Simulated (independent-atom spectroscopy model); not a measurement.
Simulated for a thin specimen: atoms × partial cross section (first Born approximation, Dirac-Hartree-Slater continuum), single scattering, no white lines or giant resonances. Listed are K, p, d and f edges from 35 to 3200 eV; where a pair is split by more than 0.35 of the window only the lower edge is given, and overlap of windows is ignored. Conditions: 300 keV beam, collection semi-angle 20 mrad, window 100 eV.

Question: Which composition gives this spectrum?

| edge (eV) | relative intensity |
| --- | --- |
| 53 | 100.0 |
| 196 | 10.9 |
| 359 | 2.0 |
| 532 | 8.3 |
| 707 | 7.5 |
| 1589 | 0.66 |
| 2024 | 0.13 |

In this model the signal per atom, relative to the largest, is 1.00 for the peak at 53, 0.219 for the peak at 196, 0.0417 for the peak at 532.

A. Lu₂Fe₃O₇
B. Lu₂Fe₂O₅
C. LuFe₂O₄
D. LuFeO₃

Answer: C. Assignments: 53 Fe M2,3, 196 Lu N4,5, 359 Lu N3, 532 O K, 707 Fe L2,3, 1589 Lu M5, 2024 Lu M3. Intensity over signal per atom gives Fe 100.0/1.00 ≈ 100, Lu 10.9/0.219 ≈ 50, O 8.3/0.0417 ≈ 200, in the ratio 2 : 1 : 4.
